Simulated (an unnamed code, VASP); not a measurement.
One calculation of MnO2, two programs

```
Mn O
1.0
     2.48421   -1.43431   -0.00169
     2.48421    1.43431   -0.00169
    -1.64106    0.00000    4.63454
Mn O
1 2
Direct
  0.00000 0.00000 0.00000
  0.73477 0.73477 0.20579
  0.26523 0.26523 0.79421
```

Alike in both runs: functional PBE; dispersion D3(BJ); k mesh 8 × 8 × 4; occupations gaussian, width 0.1 eV; collinear spin.

The unnamed code relaxed the structure, and its values are those at the end. VASP's run is a single point on that final structure, the one shown.

```csv
,VASP,unnamed code
version,VASP 6.6.1,unnamed code
potentials or method,"VASP PAW PBE potentials, release 64 (Mn_pv, O)","scalar-relativistic, plane waves, PAW"
plane-wave cutoff (eV),520,420
valence electrons in the cell,25,27
```

```csv
,VASP,unnamed code,unnamed code less VASP
gap on the k mesh at the Fermi level (eV),0.88,0.92,+0.036
least direct gap on the mesh (eV),0.96,1.00,+0.036
pressure (GPa),1.1,0.2,-0.93
rms of the force components (eV/Å),0.059,0.017,-0.0420
net moment per atom (μB),1.00,1.00,0.000
size of the moment on the site where the two differ most (μB),2.85,2.51,-0.340
```

Site moments also hang on the region over which each program counts them. The two sets of potentials don't hold the same shells in valence.

Caveats: a cell with one magnetic atom can't hold antiferromagnetic order, which such compounds often take. A k mesh can miss the band edges.
